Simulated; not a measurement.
# Pt₂W: from λ and ω_log to T_c (computed with an electronic-structure code)

Space group Immm (No. 71), 3 atoms in the cell of the first input below: a = 4.834 Å, b = 4.834 Å, c = 4.834 Å, α = 146.35°, β = 131.52°, γ = 60.31°.

The structure comes from the Materials Project database of computed cells (whether it is a measured phase wasn't checked), relaxed without spin–orbit coupling to zero pressure (pressure 0.0 GPa with this functional, without spin–orbit coupling). Functional: PBE.

Input:

```yaml
crystal:
  lattice:
    - [-1.3990410375, 1.984888351, 4.1799286444]
    - [1.3990410375, -1.984888351, 4.1799286444]
    - [1.3990410375, 1.984888351, -4.1799286444]
  atoms:
    - { symbol: Pt, position: [0.6630321614, 0.6630321614, 0.0] }
    - { symbol: Pt, position: [0.3369678386, 0.3369678386, 0.0] }
    - { symbol: W, position: [0.0, 0.0, 0.0] }
basis:
  ecutwfc: 420
  ecutrho_ratio: 4
kpoints:
  mp_grid: { grid: [14, 14, 14] }
hamiltonian:
  xc: pbe
scf:
  occupations: { method: methfessel_paxton, width: 0.2 }
output: {}
phonons:
  supercell: [2, 2, 2]
  qpath:
    path:
      - [[0.0, 0.0, 0.0], [0.5, 0.5, -0.5], [0.27800678, 0.72199322, -0.27800678]]
      - [[-0.27800678, 0.27800678, 0.27800678], [0.0, 0.0, 0.0], [0.30637343, -0.30637343, 0.30637343]]
      - [[0.69362657, 0.30637343, -0.30637343], [0.5, 0.5, -0.5]]
      - [[0.0, 0.0, 0.0], [0.0, 0.5, 0.0], [0.25, 0.25, 0.25], [0.5, 0.0, 0.0], [0.0, 0.0, 0.0], [0.0, 0.0, 0.5], [0.25, 0.25, 0.25]]
    npoints: 6
  electrical_resistivity: { mesh: [28, 28, 28], temperatures: [50, 100, 200, 300, 500] }
  superconductivity: { mesh: [28, 28, 28], eliashberg_equations: false }
```

```bash
dft run input.yaml --threads 8 --pin off --max-ram 15360MiB --backend cpu --events-out ev --progress --plain --runs-dir out
```

Time: 19 min on 8 threads of Arm Neoverse V2, on a shared host, peak memory 12 GiB.

On the finest mesh λ = 0.5149, ω_log = 13.907 meV, N(E_F) = 0.925 states per eV, spin and cell. λ by mesh: 28×28×28 0.515, 14×14×14 0.509, 7×7×7 0.524.

Question: What T_c does McMillan's formula in the Allen–Dynes form give for μ* = 0.10?

Answer: T_c = (ω_log/1.2) exp[−1.04(1+λ)/(λ − μ*(1+0.62λ))] = (161.38 K/1.2) × exp(−1.5755/0.3830) = 2.20 K. By mesh, finest first, the same formula gives 2.20, 2.11, 2.37 K.

| μ* | McMillan (K) | Allen–Dynes with strong-coupling factors (K) |
| --- | --- | --- |
| 0.08 | 2.87 | 2.93 |
| 0.10 | 2.20 | 2.24 |
| 0.12 | 1.62 | 1.65 |
| 0.13 | 1.37 | 1.39 |
| 0.14 | 1.14 | 1.16 |
| 0.16 | 0.75 | 0.77 |
| 0.20 | 0.25 | 0.26 |

Caveats: no spin-orbit coupling, which matters for these elements; small supercell, couplings not converged in it; with so small a supercell and a typed μ*, T_c can miss a measured one by a factor of two or more.

The calculation places Pt₂W in the weak-to-intermediate coupling regime, with λ = 0.5149 and a T_c of a few kelvin or less over the whole range of μ*. The steep fall from 2.87 to 0.25 K in the McMillan column arises because the Coulomb repulsion cancels a growing share of a modest phonon attraction, and the remainder sits in the denominator of an exponent. The same leverage turns small changes in λ between meshes into larger relative changes in T_c, though these stay well below the spread due to μ*. The strong-coupling factors barely matter, as expected at this λ.

The low ω_log is consistent with the heavy masses of both elements. Soft modes limit the energy scale of pairing but can also strengthen λ, so low frequencies alone don't imply a low T_c. The numbers support phonon-mediated superconductivity at low temperature as a possibility, but not a precise transition temperature. Without a mode-resolved coupling, they don't show whether Pt-dominated or W-dominated vibrations drive the pairing.
